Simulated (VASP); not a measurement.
# Mg3Sb2 (P-3m1) in VASP: further runs, part 2 of 2

VASP 6.6.1. Earlier steps stand in the parts before.

### 3 Relaxation of cell and atoms, BLYP+D4

Input file INCAR:

```
PREC = Accurate ; ENCUT = 600
EDIFF = 1E-7 ; ISMEAR = -1
SIGMA = 0.05 ; LREAL = False
LASPH = True ; NELM = 80
ALGO = Fast ; ISIF = 3
LWAVE = False ; LCHARG = False
GGA = B5 ; ALDAX = 1.0
AGGAX = 1.0 ; AGGAC = 1.0
ALDAC = 0.0 ; IVDW = 13
VDW_S6 = 1.0 ; VDW_S8 = 2.34076671
VDW_A1 = 0.44488865 ; VDW_A2 = 4.0933009
IBRION = 2 ; NSW = 60
EDIFFG = -0.01
```

Input file KPOINTS:

```
regular mesh
0
Gamma
  7 7 4
```

Input file POSCAR:

```
Mg3Sb2
1.0
    4.5820000000      0.0000000000      0.0000000000
   -2.2910000000      3.9681284001      0.0000000000
    0.0000000000      0.0000000000      7.2440000000
Sb Mg
2 3
Direct
    0.6666666667      0.3333333333      0.7650000000
    0.3333333333      0.6666666667      0.2350000000
    0.0000000000      0.0000000000      0.0000000000
    0.6666666667      0.3333333333      0.3700000000
    0.3333333333      0.6666666667      0.6300000000
```

Potentials or basis: VASP PAW PBE potentials, release 64 (Sb, Mg).

Started as:

```bash
$ cat potpaw_PBE.64/Sb/POTCAR potpaw_PBE.64/Mg/POTCAR > POTCAR
$ mpirun -np 1 vasp_std > vasp.out
```

OUTCAR:

```text
PREC = Accurate
   ENCUT = 600
   EDIFF = 1E-7
   ISMEAR = -1
   LREAL = False
   LASPH = True
   NELM = 80
   ISIF = 3
   GGA = B5
   IVDW = 13
   IBRION = 2
   NSW = 60
   EDIFFG = -0.01

 ion  position               nearest neighbor table
   1  0.667  0.333  0.765-   5 2.82   5 2.82   5 2.82   4 2.86   3 3.15   3 3.15   3 3.15
   2  0.333  0.667  0.235-   4 2.82   4 2.82   4 2.82   5 2.86   3 3.15   3 3.15   3 3.15
   3  0.000  0.000  0.000-   1 3.15   2 3.15   2 3.15   1 3.15   1 3.15   2 3.15
   4  0.667  0.333  0.370-   2 2.82   2 2.82   2 2.82   1 2.86   5 3.25   5 3.25   5 3.25
   5  0.333  0.667  0.630-   1 2.82   1 2.82   1 2.82   2 2.86   4 3.25   4 3.25   4 3.25

  LATTYP: Found a hexagonal cell.
 ALAT       =     4.5820000000
 C/A-ratio  =     1.5809690092

  Lattice vectors:

 A1 = (   4.5820000000,   0.0000000000,   0.0000000000)
 A2 = (  -2.2910000000,   3.9681284001,   0.0000000000)
 A3 = (   0.0000000000,   0.0000000000,   7.2440000000)

Analysis of symmetry for initial positions (statically):
[... 452 lines left out ...]

 val. band max:        5.0185679208   @ k =   0.0000   0.0000   0.0000
 cond. band min:       5.3590088704   @ k =   0.0000   0.4286   0.2500
 fundamental gap:      0.3404409496
 Fermi energy:         5.1454236475

 k-point     1 :       0.0000    0.0000    0.0000
  band No.  band energies     occupation
      1      -5.3047      2.00000
      2      -4.0701      2.00000
      3       0.1348      2.00000
      4       3.9852      2.00000
      5       3.9852      2.00000
      6       4.6716      1.99985
      7       4.6716      1.99985
      8       5.0186      1.85341
      9       6.3834      0.00000
     10       6.5242      0.00000
     11       8.2933      0.00000
     12       8.2933      0.00000
[... 331 lines left out ...]
 k-point    24 :       0.4286   -0.0000    0.5000
  band No.  band energies     occupation
      1      -4.0562      2.00000
      2      -4.0048      2.00000
      3       0.2780      2.00000
      4       0.6231      2.00000
      5       3.2779      2.00000
      6       3.3044      2.00000
      7       3.4671      2.00000
      8       3.5108      2.00000
      9       5.5636      0.00047
     10       6.7183      0.00000
     11       6.9930      0.00000
     12       7.6419      0.00000

 [... further k-points ...]

------------------------ aborting loop because EDIFF is reached ----------------------------------------

  DFT-D4 for vdW energy calculation

  Edisp (eV):   -2.72276
[... 28 lines left out ...]
  FREE ENERGIE OF THE ION-ELECTRON SYSTEM (eV)
  ---------------------------------------------------
  free  energy   TOTEN  =       -14.0790604489 eV

  energy  without entropy=      -14.0786418712  energy(sigma->0) =      -14.07885116

 reached required accuracy - stopping structural energy minimisation
```

It took 4.6 min on 1 thread of Intel Xeon 6975P-C (Granite Rapids), shared host; peak memory 0.34 GiB.

What came out:

| Property | Result |
| --- | --- |
| Free energy | -14.0791 eV |
| Relaxed volume | 25.71 Å³/atom |
| Relaxed cell | a = 4.534 Å, b = 4.534 Å, c = 7.221 Å, α = 90.00°, β = 90.00°, γ = 120.00° |
| Space group after relaxing (to 0.05 Å) | P-3m1 (No. 164) |
| Energy gained by relaxing | 6.5 meV/atom |
| Ionic steps | 7 |
| Pressure after relaxing | 0.0 GPa |
| Largest force after relaxing | 0.007 eV/Å |
| Band gap on the k mesh | 0.34 eV, indirect (least direct gap 1.36 eV) |
| Dispersion energy per atom | -0.545 eV |

Forces on the atoms (eV/Å):
```
Sb   0.000  0.000  0.001
Sb   0.000  0.000 -0.001
Mg   0.000  0.000  0.000
Mg   0.000  0.000  0.007
Mg   0.000  0.000 -0.007
```

The path:
```
step  energy change (eV)  largest force (eV/Å)  pressure (GPa)  volume (Å³)
   1              0.0000                0.3739           -0.70       131.71
   2             -0.0218                0.2613           -0.07       129.52
   3             -0.0255                0.1939            0.37       128.15
   4             -0.0308                0.0724            0.02       128.81
   5             -0.0314                0.0215           -0.15       129.15
   6             -0.0323                0.0104           -0.02       128.71
   7             -0.0324                0.0066            0.02       128.57
```

Final structure:
```
Sb Mg
1.0
     4.53410    0.00000    0.00000
    -2.26705    3.92664    0.00000
     0.00000    0.00000    7.22135
Sb Mg
2 3
Cartesian
  2.2670 1.3089 5.5809
  0.0000 2.6178 1.6404
  -2.2670 3.9266 0.0000
  2.2670 1.3089 2.6582
  0.0000 2.6178 4.5632
```

Caveat: the PAW data sets were made with another functional, which shifts forces and pressure a little; spin-orbit coupling is left out, which moves the levels of the heavy elements; an odd mesh through Γ misses points on the zone boundary, where band edges often lie. As with any semilocal functional, this BLYP gap is likely too small.

### 4 Single point, PBE

Input file INCAR:

```
ALGO = Normal
EDIFF = 1E-6
ENCUT = 520
GGA = PE
ISIF = 2
ISMEAR = 0
LASPH = T
LCHARG = F
LREAL = F
LWAVE = F
NBANDS = 16
NELM = 100
PREC = Accurate
SIGMA = 0.011
```

Input file KPOINTS:

```
k-points
0
Gamma
  7 7 4
```

POSCAR is that of step 3.

Started as:

```bash
$ cat potpaw_PBE.64/Sb/POTCAR potpaw_PBE.64/Mg/POTCAR > POTCAR
$ mpirun -np 1 vasp_std > vasp.out
```

Run time: 58 s. Hardware: 1 thread of Intel Xeon Platinum 8375C at 2.90GHz (Ice Lake), shared host; peak memory 0.26 GiB.

It converged, with:

```
Free energy            : -14.6039 eV
Pressure               : 1.0 GPa
Largest force          : 0.497 eV/Å
Band gap on the k mesh : 0.34 eV, indirect (least direct gap 1.17 eV)
```

Forces on the atoms (eV/Å):
```
Sb   0.000  0.000  0.497
Sb   0.000  0.000 -0.497
Mg   0.000  0.000  0.000
Mg   0.000  0.000 -0.152
Mg   0.000  0.000  0.152
```

Stress tensor (GPa, compression positive):
```
0.72 0.00 0.00
0.00 0.72 0.00
0.00 0.00 1.43
```

Levels at points of the mesh, in eV from the valence-band top:
| k point | band 5 | band 6 | band 7 | band 8 | band 9 | band 10 | band 11 | band 12 |
| --- | --- | --- | --- | --- | --- | --- | --- | --- |
| (0.00, 0.00, 0.00) | -1.03 | -0.32 | -0.32 | 0.00 | 1.17 | 1.34 | 3.14 | 3.14 |
| (0.00, 0.00, 0.50) | -0.77 | -0.77 | -0.60 | -0.60 | 1.87 | 1.95 | 2.83 | 2.83 |

Caveat: spin-orbit coupling is left out, which moves the levels of the heavy elements; an odd mesh through Γ misses points on the zone boundary, where band edges often lie. Expect the measured gap to be larger: semilocal functionals such as PBE lack the derivative discontinuity.

### 5 Relaxation of cell and atoms, PW91

Input file INCAR:

```
SYSTEM = Mg3Sb2
  PREC = Accurate
  ENCUT = 600
  EDIFF = 1E-6
  ISMEAR = -1
  SIGMA = 0.05
  LREAL = .FALSE.
  LASPH = .TRUE.
  NELM = 60
  ALGO = Fast
  ISIF = 3
  LWAVE = .FALSE.
  LCHARG = .FALSE.
  GGA = 91
  IBRION = 2
  NSW = 40
  EDIFFG = -0.01
```

Input file KPOINTS:

```
Automatic mesh
0
G
  7 7 4
  0 0 0
```

POSCAR is that of step 4.

Started as:

```bash
$ cat potpaw_PBE.64/Sb/POTCAR potpaw_PBE.64/Mg/POTCAR > POTCAR
$ mpirun -np 1 vasp_std > vasp.out
```

It took 5.8 min on 1 thread of Intel Xeon Platinum 8375C at 2.90GHz (Ice Lake), shared host; peak memory 0.35 GiB.

The run converged. Its results:

```
Free energy                            : -14.7411 eV
Relaxed volume                         : 26.62 Å³/atom
Relaxed cell                           : a = 4.597 Å, b = 4.597 Å, c = 7.274 Å, α = 90.00°, β = 90.00°, γ = 120.00°
Space group after relaxing (to 0.05 Å) : P-3m1 (No. 164)
Energy gained by relaxing              : 7.4 meV/atom
Ionic steps                            : 8
Pressure after relaxing                : 0.0 GPa
Largest force after relaxing           : 0.005 eV/Å
Band gap on the k mesh                 : 0.22 eV, indirect (least direct gap 1.05 eV)
```

Forces on the atoms (eV/Å):
```
Sb   0.000  0.000 -0.005
Sb   0.000  0.000  0.005
Mg   0.000  0.000  0.000
Mg   0.000  0.000  0.002
Mg   0.000  0.000 -0.002
```

The path:
| step | energy change (eV) | largest force (eV/Å) | pressure (GPa) | volume (Å³) |
| --- | --- | --- | --- | --- |
| 1 | 0.0000 | 0.4784 | 0.96 | 131.71 |
| 2 | -0.0257 | 0.2291 | -0.24 | 134.75 |
| 3 | -0.0264 | 0.1848 | -0.46 | 135.36 |
| 4 | -0.0329 | 0.1202 | -0.23 | 134.34 |
| 5 | -0.0359 | 0.0321 | 0.13 | 132.97 |
| 6 | -0.0371 | 0.0096 | 0.01 | 133.19 |
| 7 | -0.0371 | 0.0155 | -0.03 | 133.26 |
| 8 | -0.0372 | 0.0048 | 0.02 | 133.12 |

Final structure:
```
Sb Mg
1.0
     4.59712    0.00000    0.00000
    -2.29856    3.98122    0.00000
     0.00000    0.00000    7.27355
Sb Mg
2 3
Direct
  0.66667 0.33333 0.77418
  0.33333 0.66667 0.22582
  0.00000 0.00000 0.00000
  0.66667 0.33333 0.36761
  0.33333 0.66667 0.63239
```

Levels at points of the mesh, in eV from the valence-band top:
| k point | band 4 | band 5 | band 6 | band 7 | band 8 | band 9 | band 10 | band 11 | band 12 |
| --- | --- | --- | --- | --- | --- | --- | --- | --- | --- |
| (0.00, 0.00, 0.00) | -1.08 | -1.08 | -0.39 | -0.39 | 0.00 | 1.05 | 1.21 | 3.05 | 3.05 |
| (0.00, 0.00, 0.50) | -2.97 | -0.77 | -0.77 | -0.72 | -0.72 | 1.77 | 1.82 | 2.71 | 2.71 |

Caveat: the PAW data sets were made with another functional, which shifts forces and pressure a little; spin-orbit coupling is left out, which moves the levels of the heavy elements; an odd mesh through Γ misses points on the zone boundary, where band edges often lie.

### 6 Overview

| task | level | cell | cutoff (eV) | smearing | gap on the mesh (eV) | pressure (GPa) | relaxed volume (Å³/atom) | largest force (eV/Å) |
| --- | --- | --- | --- | --- | --- | --- | --- | --- |
| relaxation of cell and atoms | BLYP+D3(BJ) | relaxed | 600 | fermi-dirac 0.05 eV | 0.38 | 0.0 | 24.67 | 0.01 |
| relaxation of cell and atoms | BLYP+D4 | relaxed | 600 | fermi-dirac 0.05 eV | 0.34 | 0.0 | 25.71 | 0.01 |
| single point | PBE | as given | 520 | gaussian 0.011 eV | 0.34 | 1.0 | - | 0.50 |
| relaxation of cell and atoms | PW91 | relaxed | 600 | fermi-dirac 0.05 eV | 0.22 | 0.0 | 26.62 | - |

Alike in all rows: potentials or basis VASP PAW PBE potentials, release 64 (Sb, Mg); no spin polarisation; k mesh 7 × 7 × 4.

Caveats: spin-orbit coupling is left out, which moves the levels of the heavy elements; an odd mesh through Γ misses points on the zone boundary, where band edges often lie; the PAW data sets were made with another functional, which shifts forces and pressure a little (some runs).

Absolute energies hang on the potentials; compare differences alone.
